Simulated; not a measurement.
Wanted: the native input for a run.

| Quantity | Value |
| --- | --- |
| Task | relaxation of cell and atoms |
| Functional | HSE03 |
| Potentials or basis | built-in PAW |
| Cutoff | 420 eV (not typed: the program's choice for these potentials) |
| k mesh | 4 × 4 × 4 |
| Occupations | fermi-dirac, width 0.05 eV |
| Spin | no spin polarisation |

AlAs:

```
As Al
1.0
     0.00000    2.83040    2.83040
     2.83040    0.00000    2.83040
     2.83040    2.83040    0.00000
As Al
1 1
Direct
  0.75000 0.75000 0.75000
  0.00000 0.00000 0.00000
```

The input as run:

input.yaml

```yaml
crystal:
  lattice:
    - [0.0, 2.8304, 2.8304]
    - [2.8304, 0.0, 2.8304]
    - [2.8304, 2.8304, 0.0]
  atoms:
    - { symbol: As, position: [0.75, 0.75, 0.75] }
    - { symbol: Al, position: [0.0, 0.0, 0.0] }
hamiltonian:
  xc: { exchange: pbe, correlation: pbe, exx: { coeff: 0.25, omega: 0.3 } }
  pseudopotentials: { kind: paw }
kpoints:
  mp_grid: { grid: [4, 4, 4] }
scf:
  occupations: { method: fermi_dirac, width: 0.05 }
output:
  forces: true
  stress: true
  write_density: true
  write_potential: true
  elf: true
  volumetric_format: npy
relax:
  f_tol: 0.01
  max_steps: 40
  cell: { stress_tol: 0.05 }
```

Potentials or basis: built-in PAW.

Launch:

```console
$ dft run input.yaml --threads 2 --pin off --max-ram 5632MiB --backend cpu --events-out ev --progress --plain --runs-dir out
```

It gave:

The relaxed volume is 23.08 Å³/atom, the relaxed cell is a = 4.027 Å, b = 4.027 Å, c = 4.027 Å, α = 60.00°, β = 60.00°, γ = 60.00° and the space group after relaxing (to 0.05 Å) is F-43m (No. 216). The energy gained by relaxing is 1.7 meV/atom, the ionic steps are 4 and the pressure after relaxing is 0.0 GPa. The band gap on the k mesh is 1.95 eV, indirect (least direct gap 2.65 eV).

Caveat: the k mesh is coarse (spacing up to 0.48 Å⁻¹), so the values aren't converged, least of all with exact exchange; the plane-wave basis is chosen anew once the cell has moved, so the energies of steps on either side of that aren't comparable; the PAW data sets come from PBE, with cores solved anew for the run's functional, which leaves a small shift of forces and pressure.

Wall time 2.1 min on 2 threads of Intel(R) Xeon(R) Processor @ 2.50GHz (Skylake/Cascade Lake) (shared host), peak memory 0.67 GiB.
